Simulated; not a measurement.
Ag: equation of state with Slater exchange only

The system is Ag.

```
Ag
1.0
     0.00000    2.04275    2.04275
     2.04275    0.00000    2.04275
     2.04275    2.04275    0.00000
Ag
1
Direct
  0.00000 0.00000 0.00000
```

```yaml
Program: an electronic-structure code
Task: equation of state
Functional: Slater exchange only
Potentials_or_basis: all-electron LAPW, scalar-relativistic
Basis_error_allowed: 0.001 eV/atom
k_mesh: 11 × 11 × 11
Occupations: fermi-dirac, width 0.05 eV
Spin: collinear spin, ferromagnetic start
Starting_moments: "[1.0] μB"
Fixed_moment: 1 μB
```

```
Equilibrium volume : 18.71 Å³/atom (rough: see the caveat)
Bulk modulus       : 78 GPa (rough)
```

Energy against volume, from the lowest point:
```tsv
volume (Å³/atom)	energy (meV/atom)
16.025	129.03
16.366	92.11
16.707	62.39
17.048	39.02
17.389	21.27
17.730	8.46
18.071	0.00
```

All runs of the series together: 69 s on 1 thread of Arm Neoverse V1, on a shared host.

Caveat: the minimum lies near or beyond the end of the volumes run; the total moment is fixed, so each spin has its own Fermi level.
